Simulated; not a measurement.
# How much do the gradients of ZnS with Sn replacing Zn depend on the method?

Cell: a supercell of ZnS (wurtzite type, P6_3mc) built from a structure deposited in the COD, with the ions relaxed around the defect (PBE).

Space group P3m1 (No. 156); a = 7.6220, c = 12.4680 Å, γ = 120.00°.

```csv
site,Wyckoff,site symmetry,x,y,z
Sn,1a,3m.,0.0000,0.0000,0.0236
Zn2,1a,3m.,0.0000,0.0000,0.4887
Zn3,3d,.m.,0.0032,0.5016,0.9993
Zn4,3d,.m.,0.9944,0.4972,0.5041
Zn9,3d,.m.,0.1734,0.8266,0.2596
Zn10,3d,.m.,0.1665,0.8335,0.7411
Zn15,1c,3m.,0.6667,0.3333,0.2489
Zn16,1c,3m.,0.6667,0.3333,0.7558
S17,1a,3m.,0.0000,0.0000,0.2472
S18,1a,3m.,0.0000,0.0000,0.6814
S19,3d,.m.,0.0017,0.5009,0.1869
S20,3d,.m.,0.9939,0.4970,0.6888
S25,3d,.m.,0.1719,0.8281,0.4460
S26,3d,.m.,0.1767,0.8233,0.9265
S31,1c,3m.,0.6667,0.3333,0.4355
S32,1c,3m.,0.6667,0.3333,0.9423
```

One atom of each set is listed.

First run. The numbers come from a DFT calculation (PBE, plane waves and PAW, scalar-relativistic, 420 eV cutoff, Γ-centred 3×3×2 k-points, Fermi–Dirac smearing 0.01 eV).

```json
{"site": "Sn", "V_zz (10²¹ V/m²)": "-5.81", "η": "0.00"}
{"site": "Zn2", "V_zz (10²¹ V/m²)": "1.94", "η": "0.00"}
{"site": "Zn3", "V_zz (10²¹ V/m²)": "-1.23", "η": "0.37"}
{"site": "Zn9", "V_zz (10²¹ V/m²)": "-1.84", "η": "0.03"}
{"site": "Zn10", "V_zz (10²¹ V/m²)": "1.70", "η": "0.20"}
{"site": "Zn16", "V_zz (10²¹ V/m²)": "-0.31", "η": "0.00"}
{"site": "S17", "V_zz (10²¹ V/m²)": "-8.97", "η": "0.00"}
{"site": "S18", "V_zz (10²¹ V/m²)": "-1.30", "η": "0.00"}
{"site": "S19", "V_zz (10²¹ V/m²)": "1.04", "η": "0.44"}
{"site": "S20", "V_zz (10²¹ V/m²)": "-0.81", "η": "0.01"}
{"site": "S25", "V_zz (10²¹ V/m²)": "-2.02", "η": "0.01"}
{"site": "S26", "V_zz (10²¹ V/m²)": "-2.26", "η": "0.08"}
{"site": "S31", "V_zz (10²¹ V/m²)": "0.79", "η": "0.00"}
{"site": "S32", "V_zz (10²¹ V/m²)": "-0.25", "η": "0.00"}
```

Second run. The same atoms and settings, except that the functional is r2SCAN and the cutoff is 500 eV.

Problem. Given the first result, estimate the second.

Solution. 

```csv
site,V_zz,η,change of V_zz
Sn,-5.68,0.00,+0.13
Zn2,2.09,0.00,+0.15
Zn3,-1.25,0.33,-0.02
Zn9,-1.86,0.05,-0.02
Zn10,1.75,0.18,+0.05
Zn16,-0.28,0.00,+0.03
S17,-8.96,0.00,+0.01
S18,-1.26,0.00,+0.04
S19,0.98,0.39,-0.06
S20,-0.78,0.04,+0.03
S25,-2.10,0.01,-0.08
S26,-1.80,0.08,+0.46
S31,0.75,0.00,-0.04
S32,-0.27,0.00,-0.02
```

The largest change of V_zz is on S26, from -2.26 to -1.80. In per cent, |V_zz| changes by -2 on Sn, +1 to +8 on Zn, -20 to +4 on S (all sites that start above 0.5). The table leaves out 2 of the 16 sites, with |V_zz| up to 0.31; their tensors move by 0.02 at most along any direction. The statements above cover all sites. Isomer shifts (Sn against SnO₂, from the density at the nucleus and a line fitted to measured compounds for each functional; the lines scatter by about 0.1 mm/s, so smaller changes between functionals mean little): Sn 3.87 → 3.89 mm/s.

The defect repeats with the cell of 32 atoms, so it feels its images: sites between two images don't show the values beside a lone defect, and zeros or small values of η there can come from the images' arrangement. S and Zn carry a gradient in the pure host already, so the values there aren't the defect's effect alone. The relaxation keeps the site symmetry 3m of the start, so the impurity can move only along its axis; a start off the site could end lower.
For the first run: Without spin–orbit coupling (the program notes it for Sn) the gradients can shift by some per cent, and by up to a factor of two, as the program warns.
For the second run: Without spin–orbit coupling (the program notes it for Sn) the gradients can shift by some per cent, and by up to a factor of two, as the program warns. With these PAW files V_zz is typically within 2 to 3 % of all-electron values, but misses above 10 % occur on Sn, Zn.

Of two timed runs behind this (inputs of 32 atoms), the shorter took 4.6 min of wall time and the longer 10 min, on one thread of Arm Neoverse V1. Launch command: `dft run input.yaml --threads 1 --pin off --max-ram 3072MiB --backend cpu --events-out ev --progress --plain --runs-dir out`. The machines were shared, and the program was a development build.
